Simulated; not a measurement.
Calculated with an electronic-structure code: K₂TiF₆, relaxation

The command:

```bash
dft run input.yaml --threads 2 --pin off --max-ram 3584MiB --backend cpu --events-out ev --progress --plain --runs-dir out
```

Input:

```yaml
crystal:
  lattice:
    - [5.6481736, 0.0, 0.0]
    - [-2.8240868, 4.89146658, 0.0]
    - [0.0, 0.0, 4.60155665]
  atoms:
    - { symbol: F, position: [0.156, 0.844, 0.244] }
    - { symbol: F, position: [0.156, 0.312, 0.244] }
    - { symbol: F, position: [0.688, 0.844, 0.244] }
    - { symbol: F, position: [0.844, 0.156, 0.756] }
    - { symbol: F, position: [0.312, 0.156, 0.756] }
    - { symbol: F, position: [0.844, 0.688, 0.756] }
    - { symbol: Ti, position: [0.0, 0.0, 0.0] }
    - { symbol: K, position: [0.3333, 0.6667, 0.7] }
    - { symbol: K, position: [0.6667, 0.3333, 0.3] }
  symmetry: { tolerance: 0.0003 }
kpoints:
  mp_grid: { grid: [5, 5, 6], shift: [0, 0, 0] }
magnetization:
  spin_polarized: false
scf:
  occupations: { method: fermi_dirac }
  lower_state_search: "off"
hamiltonian:
  pseudopotentials: { kind: paw }
  xc: pbe
  hubbard:
    projectors: all-electron-ortho-atomic
    sites: [{ species: Ti, l: d, u_eff: 1.91 }]
basis:
  ecutwfc: 420
  fft_grid_basis: typed
relax:
  max_steps: 60
  f_tol: 0.03
output:
  forces: true
  stress: true
  eigenvalues: true
  bader: true
  populations: true
  elf: true
  write_potential: true
  volumetric_format: npy
  dos:
    e_range: [-12, 8]
    de: 0.05
    projected: { site_lists: { F: [F], K: [K], Ti: [Ti] } }
checkpoint:
  read: saved_state
```

Origin of the cell: a database entry, scaled a little.

The smearing width isn't typed, so it takes its default of 0.1 eV.

The saved state is a converged single point of the same cell.

Excerpt of the output:

```
Warning: the atoms were moved onto the symmetric positions of the space group found under crystal.symmetry.tolerance 3.0e-4 (fractional; no operation is sought that the atoms, as they stand i […]
Warning: output.stress: scf.convergence.dr2_threshold = 1e-7 eV (the SCF's general default) is looser than the 9e-10 eV advised for a printed stress (1e-10 eV for each atom of the cell: 9). W […]
F: projections on atomic orbitals take those of the free atom [He] 2s2 2p5, of charge +0.00 (hamiltonian.pseudopotentials.projection_atoms); the dataset's partial waves leave at most 1.6e-8 o […]
Ti: projections on atomic orbitals take those of the free atom [Ne] 3s2 3p6 3d2 4s2, of charge +0.00 (hamiltonian.pseudopotentials.projection_atoms); the dataset's partial waves leave at most […]
K: projections on atomic orbitals take those of the free atom [Ne] 3s2 3p6 4s1, of charge +0.00 (hamiltonian.pseudopotentials.projection_atoms); the dataset's partial waves leave at most 2.3e […]
Pseudopotentials: kind: paw
Pseudopotential: F, paw, valence charge 7, recommended cutoff 420 eV (normal), F.paw
Pseudopotential: Ti, paw, valence charge 12, recommended cutoff 420 eV (normal), Ti.paw
Pseudopotential: K, paw, valence charge 9, recommended cutoff 420 eV (normal), K.paw
Functional definition: PBE
  exchange = pbe_x(kappa = kappa, mu = beta*pi^2/3)
[… 14 lines left out …]
Initial density: read from a saved state, or passed on in memory by an earlier SCF of this step, an earlier step, the calling program or the single point that the run made first
Functional: x = pbe(κ = 0.804, μ = 0.219515), c = pbe(β = 0.066725)
SCF iter   1: F=—  HF=-10436.192055 eV  Δρ=8.02e-3  dr2=5.03e-3
SCF iter   2: F=—  HF=-10436.277836 eV  Δρ=4.11e-3  dr2=1.33e-3
SCF iter   3: F=—  HF=-10436.316489 eV  Δρ=4.82e-4  dr2=2.55e-4
SCF iter   4: F=—  HF=-10436.316470 eV  Δρ=9.21e-5  dr2=5.94e-6
SCF iter   5: F=—  HF=-10436.316489 eV  Δρ=2.75e-5  dr2=1.01e-6
SCF iter   6: F=-10436.316489 eV  HF=-10436.316489 eV  Δρ=8.32e-6  dr2=6.15e-8
relax step   1: F+E_penalty+E_count = -10436.316489 eV  Δ(F+E_penalty+E_count) = +0.000e0 eV  max|allowed force component| = 5.898e-1 eV/Å  Δτ_max = 0.0000 Å  (6 SCF iters, accepted)
relax step   2: F+E_penalty+E_count = -10436.435638 eV  Δ(F+E_penalty+E_count) = -1.191e-1 eV  max|allowed force component| = 1.809e-1 eV/Å  Δτ_max = 0.1090 Å  (6 SCF iters, dr2 threshold 2.17e-5 eV, accepted)
relax step   3: F+E_penalty+E_count = -10436.452881 eV  Δ(F+E_penalty+E_count) = -1.724e-2 eV  max|allowed force component| = 4.941e-2 eV/Å  Δτ_max = 0.0397 Å  (6 SCF iters, dr2 threshold 2.05e-6 eV, accepted)
relax step   4: F+E_penalty+E_count = -10436.453283 eV  Δ(F+E_penalty+E_count) = -4.023e-4 eV  max|allowed force component| = 7.330e-3 eV/Å  Δτ_max = 0.0021 Å  (5 SCF iters, accepted)
SCF 4 converged in 5 iterations: F = -10436.453283 eV  dr2 = 7.31e-8
SCF converged after 5 iterations
Free energy (F): -10436.453283 eV
Harris-Foulkes:  -10436.453283 eV  (|F-HF|=4.00e-8)
Internal energy: -10436.453283 eV  (E = F + TS)
E sigma→0 (E₀):  -10436.453283 eV
Fermi energy:    4.493517 eV
--- Per-component energies (eV) ---
  E_band       = -649.614107
  E_kinetic    = 2021.655876
  E_local      = -5903.562942  (includes V_loc(G=0)·N_el)
  E_nonlocal   = 465.754159
  E_hartree    = 2226.806239
  E_xc         = -850.099224
  E_vxc        = -1069.861332  (∫ρ·V_xc dr)
  E_hubbard    = 1.530377  (on-site DFT+U / exact-exchange correction)
  E_vhub       = 1.110148  (the Hubbard potential's part of the band-sum identity)
  E_paw        = -3810.207745  (= ΣΔE_a)
  E_vpaw       = -618.333765  (= ΣTr[D̂ρ^β])
  E_aug_tail   = 0.012358  (compensation charges beyond the density's cutoff)
  E_ewald      = -4588.342383
  E_smearing   = -0.000000  (= −TS)
  Σ components = -10436.453283   (vs F -10436.453283, Δ=0.00e0)
--- Forces (eV/Å), atoms counted from 1 ---
  atom   1  F     -0.006348     0.003665    -0.005966
  atom   2  F     -0.000000    -0.007330    -0.005966
  atom   3  F      0.006348     0.003665    -0.005966
  atom   4  F      0.006348    -0.003665     0.005966
  atom   5  F     -0.006348    -0.003665     0.005966
  atom   6  F      0.000000     0.007330     0.005966
  atom   7  Ti    -0.000000     0.000000     0.000000
  atom   8  K      0.000000     0.000000    -0.000776
  atom   9  K     -0.000000    -0.000000     0.000776
  max |Σ_I F_I| component: 1.73e-18 eV/Å
--- Stress (GPa, compression-positive) ---
        3.745736       0.000000       0.000000
        0.000000       3.745736       0.000000
        0.000000       0.000000       3.182308
  P = ⅓ Tr σ = 3.5579 GPa (35.579 kbar)
Occupation matrices written to <dir>
--- Relaxed structure (4 steps of the walk, 4 accepted, 0 SCFs on fresh bases) ---
  F+E_penalty+E_count = -10436.453283 eV   max|allowed force component| = 7.330e-3 eV/Å
  atoms:
    - { symbol: F, position: [0.159943, 0.840057, 0.228136] }
    - { symbol: F, position: [0.159943, 0.319887, 0.228136] }
    - { symbol: F, position: [0.680113, 0.840057, 0.228136] }
    - { symbol: F, position: [0.840057, 0.159943, 0.771864] }
    - { symbol: F, position: [0.319887, 0.159943, 0.771864] }
    - { symbol: F, position: [0.840057, 0.680113, 0.771864] }
    - { symbol: Ti, position: [-4.505e-19, -1.674e-19, 6.806e-19] }
    - { symbol: K, position: [0.333333, 0.666667, 0.700797] }
    - { symbol: K, position: [0.666667, 0.333333, 0.299203] }
--- Löwdin populations: 9 sites ---
  site symbol       q [e]
     0      F      7.5167
     1      F      7.5167
     2      F      7.5167
     3      F      7.5167
     4      F      7.5167
     5      F      7.5167
     6     Ti     10.3518
     7      K      8.1680
     8      K      8.1680
  spilling = 0.002944 (of n_electrons = 72.000000)
--- Bader charges: 9 sites ---
  site symbol  charge [e]  shift [e]
     0      F     -0.7137     0.0009
     1      F     -0.7137     0.0009
     2      F     -0.7137     0.0009
     3      F     -0.7137     0.0009
     4      F     -0.7137     0.0009
     5      F     -0.7137     0.0009
     6     Ti      2.4848     0.0057
     7      K      0.8987     0.0000
     8      K      0.8987     0.0000
  estimated error of the sums over rays = 5.9e-4 e
```

The starting structure.

Space group P-3m1 (No. 164); the run's cell has a = 5.648 Å, b = 5.648 Å, c = 4.602 Å, α = 90.00°, β = 90.00°, γ = 120.00°. Shortest distances: F–Ti 1.89 Å, F–F 2.64 Å, F–K 2.72 Å, K–Ti 3.54 Å.

The relaxed structure.

Space group P-3m1 (No. 164); the run's cell has a = 5.648 Å, b = 5.648 Å, c = 4.602 Å, α = 90.00°, β = 90.00°, γ = 120.00°. Shortest distances: F–Ti 1.88 Å, F–F 2.62 Å, F–K 2.76 Å, K–Ti 3.54 Å.

* Free energy lowered by: 15.2 meV/atom
* Final pressure: 3.56 GPa
* Relaxation steps listed: 4

Caveats: the SCF threshold is looser than advised for a stress; the relaxation held the start's symmetry, so the end may be a saddle point.

Time: 28 s on 2 threads of AMD EPYC 9R45 (Zen 5), on a shared host, peak memory 0.58 GiB, from a saved density.
